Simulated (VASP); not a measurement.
**RbH: single point with PBE**

Crystal: RbH.

```
Rb H
1.0
     0.00000    2.95688    2.95688
     2.95688    0.00000    2.95688
     2.95688    2.95688    0.00000
Rb H
1 1
Direct
  0.00000 0.00000 0.00000
  0.50000 0.50000 0.50000
```

```json
{"Program": "VASP 6.6.1", "Task": "single point", "Functional": "PBE", "Potentials or basis": "VASP PAW PBE potentials, release 64 (Rb_sv, H)", "Cutoff": "520 eV", "k mesh": "10 × 10 × 10", "Occupations": "fermi-dirac, width 0.02 eV", "Spin": "no spin polarisation", "Dipole correction": "no", "Further INCAR settings": "ALGO = Normal; EDIFF = 1e-06; NBANDS = 12"}
```

* Pressure: 0.9 GPa
* Band gap on the k mesh: 2.88 eV, direct

Levels at points of the mesh, in eV from the valence-band top:
```
           k point  band 2  band 3  band 4  band 5  band 6  band 7  band 8  band 9
(0.00, 0.00, 0.00)   -9.99   -9.99   -9.99   -1.97    6.90    6.90    6.90    7.00
(0.50, 0.00, 0.00)  -10.59  -10.06  -10.06    0.00    2.88    6.28    6.28    8.33
(0.50, 0.50, 0.00)  -10.50  -10.18  -10.18   -0.86    4.51    5.65    9.28    9.28
```

Wall time 14 s on 1 thread of Intel(R) Xeon(R) Platinum 8559C (Emerald Rapids) (shared host), peak memory 0.18 GiB.

A k mesh can miss the band edges. Expect the measured gap to be larger: semilocal functionals such as PBE lack the derivative discontinuity.
